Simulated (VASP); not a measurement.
Crystal: NbRu.

```
CELL_PARAMETERS angstrom
3.00000 0.00000 0.00000
0.00000 3.00000 0.00000
0.00000 0.00000 3.38000
ATOMIC_POSITIONS crystal
Ru 0.50000 0.50000 0.50000
Nb 0.00000 0.00000 0.00000
```

| Property | Result |
| --- | --- |
| Program | VASP 6.6.1 |
| Task | single point |
| Functional | PBEsol |
| Potentials or basis | VASP PAW PBE potentials, release 64 (Ru_pv, Nb_sv) |
| Cutoff | 520 eV |
| k mesh | 9 × 9 × 8 |
| Occupations | fermi-dirac, width 0.05 eV |
| Spin | no spin polarisation |

On this cell: pressure 4.4 GPa; largest force under 0.003 eV/Å; band gap on the k mesh none (metal or under the smearing width).

The same run follows on a disturbed copy (atoms moved at random, drawn with an rms of 0.05 Å):

```xyz
2
Lattice="3.0000 0.0000 0.0000 0.0000 3.0000 0.0000 0.0000 0.0000 3.3800" Properties=species:S:1:pos:R:3 pbc="T T T"
Ru    1.4928    1.5349    1.7247
Nb   -0.0354   -0.0095   -0.0319
```

Task: What changes?

Result: The energy (extrapolated to zero smearing) moves by +8.0 meV/atom; pressure 5.0 GPa; largest force 0.383 eV/Å; band gap on the k mesh none (metal or under the smearing width).

Forces on the atoms (eV/Å):
```
Ru  -0.143 -0.221 -0.279
Nb   0.143  0.221  0.279
```

Stress tensor (GPa, compression positive):
```
5.85 0.04 0.04
0.04 5.62 0.06
0.04 0.06 3.47
```

Caveats: the PAW data sets were made with another functional, which shifts forces and pressure a little.

Time and hardware: of two timed runs behind this (PBEsol single point; inputs of 2 atoms), the shorter needed 29 s of wall time and the longer 2 min, on one MPI rank of Intel Xeon Platinum 8259CL (Skylake/Cascade Lake). Launch command: `mpirun -np 1 vasp_std > vasp.out`. The hosts were shared, so the times are rough.
